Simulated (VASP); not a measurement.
# InTe (Fm-3m) in VASP: a series of runs, part 2 of 2

VASP 6.6.1. The steps go on from the part before.

## 3. Single point, PBE

This run uses another cell than the first one, of 31.04 Å³/atom, 1.293 times its volume.

Contents of INCAR:

```
SYSTEM = InTe
  PREC = Accurate
  ENCUT = 520
  EDIFF = 1E-6
  ISMEAR = 0
  SIGMA = 0.1
  LREAL = .FALSE.
  LASPH = .TRUE.
  NELM = 80
  ALGO = Normal
  ISIF = 2
  LWAVE = .FALSE.
  LCHARG = .FALSE.
  GGA = PE
  NBANDS = 16
```

Contents of KPOINTS:

```
regular mesh
0
G
  12 12 12
  0 0 0
```

Contents of POSCAR:

```
InTe
1.0
    0.0000000000      3.1426185713      3.1426185713
    3.1426185713      0.0000000000      3.1426185713
    3.1426185713      3.1426185713      0.0000000000
In Te
1 1
Direct
    0.0000000000      0.0000000000      0.0000000000
    0.5000000000      0.5000000000      0.5000000000
```

Potentials or basis: VASP PAW PBE potentials, release 64 (In_d, Te).

Started as:

```console
cat potpaw_PBE.64/In_d/POTCAR potpaw_PBE.64/Te/POTCAR > POTCAR
mpirun -np 1 vasp_std > vasp.out
```

OUTCAR:

```text
SYSTEM = InTe
   PREC = Accurate
   ENCUT = 520
   EDIFF = 1E-6
   ISMEAR = 0
   LREAL = .FALSE.
   LASPH = .TRUE.
   NELM = 80
   ISIF = 2
   GGA = PE

 ion  position               nearest neighbor table
   1  0.000  0.000  0.000-   2 3.14   2 3.14   2 3.14   2 3.14   2 3.14   2 3.14
   2  0.500  0.500  0.500-   1 3.14   1 3.14   1 3.14   1 3.14   1 3.14   1 3.14

  LATTYP: Found a face centered cubic cell.
 ALAT       =     6.2852371426

  Lattice vectors:

 A1 = (   0.0000000000,   3.1426185713,   3.1426185713)
 A2 = (   3.1426185713,   0.0000000000,   3.1426185713)
 A3 = (   3.1426185713,   3.1426185713,   0.0000000000)

Analysis of symmetry for initial positions (statically):
=====================================================================
 Subroutine PRICEL returns:
 Original cell was already a primitive cell.

 Routine SETGRP: Setting up the symmetry group for a
 face centered cubic supercell.

 Subroutine GETGRP returns: Found 48 space group operations
 (whereof 48 operations were pure point group operations)
 out of a pool of 48 trial point group operations.

The static configuration has the point symmetry O_h .

Analysis of symmetry for dynamics (positions and initial velocities):
=====================================================================
 Subroutine PRICEL returns:
 Original cell was already a primitive cell.

 Routine SETGRP: Setting up the symmetry group for a
 face centered cubic supercell.

 Subroutine GETGRP returns: Found 48 space group operations
 (whereof 48 operations were pure point group operations)
 out of a pool of 48 trial point group operations.

The dynamic configuration has the point symmetry O_h .

 Subroutine INISYM returns: Found 48 space group operations
 (whereof 48 operations are pure point group operations),
 and found     1 'primitive' translations

----------------------------------------------------------------------------------------

                                     Primitive cell

  volume of cell :      62.0733

  direct lattice vectors                    reciprocal lattice vectors
[... 111 lines left out ...]
   LORBIT       =      0    0 simple, 1 ext, 2 COOP (PROOUT), +10 PAW based schemes
   GGA     = PE    functional components
   LHFCALC =     F    Hartree Fock is set to
   AEXX    =    0.0000 exact exchange contribution
   IVDW    =     0    specifies the selected vdW correction
   LEPSILON=     F    determine dielectric tensor
   LRPA    =     F    only Hartree local field effects (RPA)
 non-spin polarized calculation
 Gauss-broadening in eV      SIGMA  =   0.10
  energy-cutoff  :      520.00
  volume of cell :       62.07
 maximum number of plane-waves:      1700
 NGX is ok and might be reduce to    36
   NGX = 17   NGY = 17   NGZ = 17

 number of electron      19.0000002 magnetization

 Free energy of the ion-electron system (eV)
  ---------------------------------------------------
  ext. energy  EPLUGINS =         0.00000000
  ---------------------------------------------------
  free energy    TOTEN  =        -6.29682679 eV

  energy without entropy =       -6.29185693  energy(sigma->0) =       -6.29434186

 E-fermi :   6.2358     XC(G=0):  -9.3983

 val. band max:        6.2073329949   @ k =  -0.3333   0.4167   0.1667
 cond. band min:       6.2633774203   @ k =  -0.4167   0.2500   0.0833
 fundamental gap:      0.0560444254
 Fermi energy:         6.2357889434

 k-point     1 :       0.0000    0.0000    0.0000
  band No.  band energies     occupation
      1      -8.3148      2.00000
      2      -8.3148      2.00000
      3      -8.2964      2.00000
      4      -8.2964      2.00000
      5      -8.2964      2.00000
      6      -5.9167      2.00000
[... 433 lines left out ...]
      3      -8.2923      2.00000
      4      -8.2793      2.00000
      5      -8.2735      2.00000
      6      -4.7589      2.00000
[... 8 lines left out ...]
     15      14.7106      0.00000
     16      14.8596      0.00000

 [... further k-points ...]

------------------------ aborting loop because EDIFF is reached ----------------------------------------

  FORCE on cell =-STRESS in cart. coord.  units (eV):
  Direction    XX          YY          ZZ          XY          YZ          ZX
  --------------------------------------------------------------------------------------
  -------------------------------------------------------------------------------------
  Total        0.0014505      0.0014505      0.0014505      0.0000000     -0.0000000     -0.0000000
  in kB        0.0374399      0.0374399      0.0374399      0.0000000     -0.0000000     -0.0000000
  external PRESSURE =       0.0374399 kB  Pullay stress =       0.0000000 kB

 VOLUME and BASIS-vectors are now :
 -----------------------------------------------------------------------------
  energy-cutoff  :      520.00
  volume of cell :       62.07
      direct lattice vectors                 reciprocal lattice vectors
     0.000000000  3.142618571  3.142618571    -0.159102986  0.159102986  0.159102986
     3.142618571  0.000000000  3.142618571     0.159102986 -0.159102986  0.159102986
     3.142618571  3.142618571  0.000000000     0.159102986  0.159102986 -0.159102986

 POSITION                                       TOTAL-FORCE (eV/Angst)
 -----------------------------------------------------------------------------------
      0.00000      0.00000      0.00000         0.000000     -0.000000      0.000000
      3.14262      3.14262      3.14262        -0.000000      0.000000     -0.000000
 -----------------------------------------------------------------------------------
    total drift:                               -0.000000      0.000000      0.000000

  FREE ENERGIE OF THE ION-ELECTRON SYSTEM (eV)
  ---------------------------------------------------
  free  energy   TOTEN  =        -6.2968267950 eV

  energy  without entropy=       -6.2918569289  energy(sigma->0) =       -6.29434186
```

Run time: 44 s. Hardware: 1 thread of AMD EPYC 9R45 (Zen 5), shared host; peak memory 0.22 GiB.

What came out:

| Quantity | Value |
| --- | --- |
| Free energy | -6.2968 eV |
| Pressure | 0.0 GPa |
| Band gap on the k mesh | none (metal or under the smearing width) |

Levels at points of the mesh, in eV from the Fermi level:
| k point | band 7 | band 8 | band 9 | band 10 | band 11 | band 12 | band 13 | band 14 |
| --- | --- | --- | --- | --- | --- | --- | --- | --- |
| (0.00, 0.00, 0.00) | -2.38 | -1.45 | -1.45 | -1.45 | 5.25 | 5.25 | 5.25 | 5.66 |
| (0.50, 0.00, 0.00) | -6.55 | -1.23 | -1.23 | 1.25 | 1.96 | 2.11 | 2.11 | 8.58 |
| (0.50, 0.50, 0.00) | -4.79 | -3.87 | -2.95 | -2.95 | 3.02 | 6.66 | 6.66 | 7.72 |

## 4. Relaxation of cell and atoms, PBE

This run uses another cell than the first one, of 31.21 Å³/atom, 1.300 times its volume.

Contents of INCAR:

```
ALGO = Normal ; EDIFF = 1E-7
EDIFFG = -0.005 ; ENCUT = 600
GGA = PE ; IBRION = 2
ISIF = 3 ; ISMEAR = 0
LASPH = T ; LCHARG = F
LREAL = F ; LWAVE = F
NELM = 80 ; NSW = 100
PREC = Accurate ; SIGMA = 0.1
```

Contents of KPOINTS:

```
k-points
0
Gamma
  12 12 12
```

Contents of POSCAR:

```
InTe
1.0
    0.0000000000      3.1484740295      3.1484740295
    3.1484740295      0.0000000000      3.1484740295
    3.1484740295      3.1484740295      0.0000000000
In Te
1 1
Direct
    0.0000000000      0.0000000000      0.0000000000
    0.5000000000      0.5000000000      0.5000000000
```

Started as:

```console
cat potpaw_PBE.64/In_d/POTCAR potpaw_PBE.64/Te/POTCAR > POTCAR
mpirun -np 1 vasp_std > vasp.out
```

Run time: 68 s. Hardware: 1 thread of AMD EPYC 9R45 (Zen 5), shared host; peak memory 0.23 GiB.

The run converged. Its results:

```
Free energy                            : -6.2969 eV
Relaxed volume                         : 31.04 Å³/atom
Relaxed cell                           : a = 4.445 Å, b = 4.445 Å, c = 4.445 Å, α = 60.00°, β = 60.00°, γ = 60.00°
Space group after relaxing (to 0.05 Å) : Fm-3m (No. 225)
Energy gained by relaxing              : 0.1 meV/atom
Ionic steps                            : 2
Pressure after relaxing                : 0.0 GPa
Band gap on the k mesh                 : none (metal or under the smearing width)
```

The path:
```tsv
step	energy change (eV)	largest force (eV/Å)	pressure (GPa)	volume (Å³)
1	0.0000	0.0000	-0.19	62.42
2	-0.0002	0.0000	0.02	62.09
```

Final structure:
```
In Te
1.0
     0.00000    3.14286    3.14286
     3.14286    0.00000    3.14286
     3.14286    3.14286    0.00000
In Te
1 1
Cartesian
  3.1429 3.1429 0.0000
  3.1429 3.1429 3.1429
```

Levels at points of the mesh, in eV from the Fermi level:
```tsv
k point	band 7	band 8	band 9	band 10	band 11	band 12	band 13
(0.00, 0.00, 0.00)	-2.38	-1.45	-1.45	-1.45	5.25	5.25	5.25
(0.50, 0.00, 0.00)	-6.55	-1.23	-1.23	1.25	1.96	2.11	2.11
(0.50, 0.50, 0.00)	-4.79	-3.87	-2.95	-2.95	3.02	6.66	6.66
```

## 5. The runs side by side

```tsv
task	cell	k mesh	cutoff (eV)	gap on the mesh (eV)	pressure (GPa)
single point	Fm-3m, 24.01 Å³/atom	6 × 6 × 6	520	none	19.3
single point	Fm-3m, 31.04 Å³/atom	12 × 12 × 12	520	none	0.0
relaxation of cell and atoms	relaxed	12 × 12 × 12	600	none	0.0
```

Alike in all rows: level PBE; potentials or basis VASP PAW PBE potentials, release 64 (In_d, Te); no spin polarisation; smearing gaussian 0.1 eV.

Caveats: so large a pressure means that the cell lies far from this level's equilibrium, or that cutoff or potentials fall short (some runs).

Total energies depend on the potentials used, so only differences within one code and one set of settings carry meaning.
